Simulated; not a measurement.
**Sr: frozen-core PAW against all-electron methods**

```xyz
1
Lattice="-2.4022 2.4022 2.4022 2.4022 -2.4022 2.4022 2.4022 2.4022 -2.4022" Properties=species:S:1:pos:R:3 pbc="T T T"
Sr    0.0000    0.0000    0.0000
```

The cell is the one relaxed in the Materials Project (mp-95), not relaxed further here; entries there can be hypothetical.

Methods: DFT, r2SCAN, PAW with the program's default frozen-core files, scalar-relativistic; DFT, r2SCAN, all-electron PAW with datasets made for the crystal, scalar-relativistic; DFT, r2SCAN, all-electron LAPW, scalar-relativistic.

For PAW: a Γ-centred 10×10×10 k mesh, Fermi–Dirac smearing of 0.05 eV, cutoff 500 eV, no spin polarisation; the PAW files were made with PBE, and the program remakes their frozen cores for this functional. The crystal-made all-electron datasets (AE datasets) take a cutoff of 200 eV at this cell. LAPW targets a basis error of 0.5 meV/atom. The runs share mesh, smearing and spin set-up. Plane-wave (PAW) pressures include the program's estimate of the Pulay term.

Stress and pressure are positive in compression.

Levels count from the Fermi level.

```
                      quantity     PAW  AE datasets    LAPW
                pressure (GPa)    0.06         0.06    0.06
highest filled level at N (eV)  -0.968       -0.968  -0.968
  lowest empty level at N (eV)   0.094        0.094   0.093
highest filled level at Γ (eV)  -3.846       -3.847  -3.847
  lowest empty level at Γ (eV)   2.736        2.735   2.735
highest filled level at H (eV)  -0.108       -0.108  -0.107
  lowest empty level at H (eV)   3.797        3.797   3.796
```

PAW's pressure differs from the LAPW value by about 0.01 GPa or less.

Time and hardware: 3 timed runs behind this needed 7 to 13 s of wall time each, on one thread of Arm Neoverse V1. Launch command: `dft run input.yaml --threads 1 --pin off --max-ram 2048MiB --backend cpu --events-out ev --progress --plain --runs-dir out`. The hosts were shared, so the times are rough. The program was a development build.
